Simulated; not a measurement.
# ¹¹B NMR of the central transition in Al9Si2BO19

Cell: a Materials Project structure (computed, not necessarily an observed phase).

```cif
data_Al9Si2BO19
_symmetry_space_group_name_H-M 'Cm'
_symmetry_Int_Tables_number 8
_cell_length_a 15.1716
_cell_length_b 5.7934
_cell_length_c 7.6762
_cell_angle_alpha 90.000
_cell_angle_beta 92.366
_cell_angle_gamma 90.000
loop_
_atom_site_label
_atom_site_type_symbol
_atom_site_symmetry_multiplicity
_atom_site_Wyckoff_symbol
_atom_site_fract_x
_atom_site_fract_y
_atom_site_fract_z
Al1 Al 2 a 0.5507 0.0000 0.1672
Al2 Al 2 a 0.4382 0.0000 0.6857
Al3 Al 4 b 0.6218 0.7568 0.8361
Al5 Al 4 b 0.3824 0.2467 0.3499
Al7 Al 2 a 0.7468 0.0000 0.1472
Al8 Al 2 a 0.2044 0.0000 0.5074
Al9 Al 2 a 0.7029 0.0000 0.5032
Si10 Si 2 a 0.2955 0.0000 0.0036
Si11 Si 2 a 0.0492 0.0000 0.1811
B B 2 a 0.9765 0.0000 0.6367
O13 O 2 a 0.5490 0.0000 0.7630
O14 O 2 a 0.4555 0.0000 0.2903
O15 O 2 a 0.6858 0.0000 0.9443
O16 O 2 a 0.3188 0.0000 0.4538
O17 O 2 a 0.9507 0.0000 0.2641
O18 O 2 a 0.0498 0.0000 0.7479
O19 O 2 a 0.1919 0.0000 0.9269
O20 O 2 a 0.8057 0.0000 0.3922
O21 O 4 b 0.5531 0.7309 0.0550
O23 O 4 b 0.4390 0.2904 0.5795
O25 O 4 b 0.3090 0.2302 0.1331
O27 O 4 b 0.6870 0.7539 0.6282
O29 O 2 a 0.3649 0.0000 0.8531
O30 O 2 a 0.6513 0.0000 0.2907
O31 O 2 a 0.1254 0.0000 0.3334
```

One atom of each set is listed; the run and its k-mesh use a cell of 31 atoms with edges of 8.12, 8.12, 7.68 Å.

Computed with an electronic-structure code: DFT, r2SCAN, plane waves and PAW, scalar-relativistic, 500 eV cutoff, Γ-centred 4×4×3 k-points, Fermi–Dirac smearing 0.02 eV.

¹¹B has I = 3/2 and Q = 40.59 mb (Pyykkö 2018); at 35.2 T its Larmor frequency is ν₀ = 480.9 MHz. Only the quadrupole interaction is simulated: positions count from each site's isotropic chemical shift, and J coupling is left out, as are shift anisotropy and dipolar coupling, which fast spinning averages.

Simulated pattern of one B site (fast magic-angle spinning, Gaussian broadening 0.02 kHz):

```csv
offset (kHz),height
-0.8410,0
-0.8065,4
-0.7721,6
-0.7377,7
-0.7033,7
-0.6689,7
-0.6345,7
-0.6001,8
-0.5657,8
-0.5313,34
-0.4969,79
-0.4625,72
-0.4280,54
-0.3936,48
-0.3592,46
-0.3248,46
-0.2904,47
-0.2560,50
-0.2216,55
-0.1872,66
-0.1528,100
-0.1184,81
-0.0840,24
-0.0495,0
```

(1) Which |C_Q| and η does the pattern imply?

Answers

(1) The pattern spans 0.721 kHz before broadening and its centre of gravity is at -0.325 kHz, which fixes P_Q; the places of the horns and steps fix η. That gives P_Q = 2.50 MHz, |C_Q| = 2.49 MHz and η = 0.12. The sign of C_Q can't be read from the pattern.

At B V_zz stands upright on the plane through its three neighbours (within 2°).

At this cell the r2SCAN pressure is -6 GPa, so with r2SCAN the cell would shrink if it were relaxed. The entry's cell may itself be off. The largest force is 0.4 eV/Å, so the atoms aren't at the calculated equilibrium and relaxing them would move these values.

The run took 4 min of wall time (4 min of CPU time) and 1.6 GiB at its peak, on 1 thread of Arm Neoverse V1 (aarch64; 8 cores open to the job, memory cap 2.5 GiB, no GPU), a shared host with a load of 0.5 a core.
